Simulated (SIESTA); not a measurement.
**HfTe2 under changes of volume**

One of the cells (32.358 Å³/atom); the others are scaled copies at fixed shape and fractional positions:

```
Hf Te
1.0
     3.99240    0.00000    0.00000
    -1.99620    3.45752    0.00000
     0.00000    0.00000    7.03236
Hf Te
1 2
Direct
  0.00000 0.00000 0.00000
  0.66667 0.33333 0.75270
  0.33333 0.66667 0.24730
```

The cell is a database's computed one.

| Item | Value |
| --- | --- |
| Program | SIESTA 5.4.2 |
| Functional | LDA |
| Potentials or basis | PseudoDojo 0.4 standard (LDA files) |
| Basis | DZP (energy shift 0.003 Ry; two zetas on semicore shells) |
| Grid cutoff | 800 Ry |
| Energy shift | 0.003 Ry |
| k mesh | 8 × 8 × 4 |
| Occupations | fermi-dirac, width 0.05 eV |
| Spin | no spin polarisation |

```tsv
volume (Å³/atom)	energy over the lowest point (meV/atom)	pressure (GPa)	largest force (eV/Å)
30.416	0.00	0.0	0.524
31.063	2.73	-1.4	0.279
31.711	10.95	-2.7	0.052
32.358	24.13	-3.8	0.155
33.005	41.79	-4.9	0.348
33.652	63.49	-5.8	0.527
34.299	?	?	?
```

Problem. What does the run at 34.299 Å³/atom give?

Solution. Energy over the lowest point 88.79 meV/atom; pressure -6.7 GPa; largest force 0.693 eV/Å.

Worked out: A Birch-Murnaghan fit of order 3 (a polynomial in V^(-2/3)) to the other rows has its minimum at 30.44 Å³/atom with B0 = V·E''(V) = 70 GPa and B' = 3.8 at fixed shape and positions, which overstates the stiffness. It gives 88.85 meV/atom at 34.299 Å³/atom, against the run's 88.79, and -dE/dV = -6.7 GPa, against -6.7.

Energies are extrapolated to zero smearing.

Caveats: short orbitals over semicore shells can move pressures by several GPa; the basis of atomic orbitals isn't converged, which shifts pressures, moduli and gaps.

Cost: 7 timed runs behind this (LDA single point; inputs of 3 atoms) took 83 to 89 s of wall time each (median 85 s), on one thread of Intel Xeon Platinum 8259CL (Skylake/Cascade Lake). Launch command of the longest: `siesta HfTe2.fdf > HfTe2.out 2>&1`. The hosts were shared with other jobs, which can slow a run.
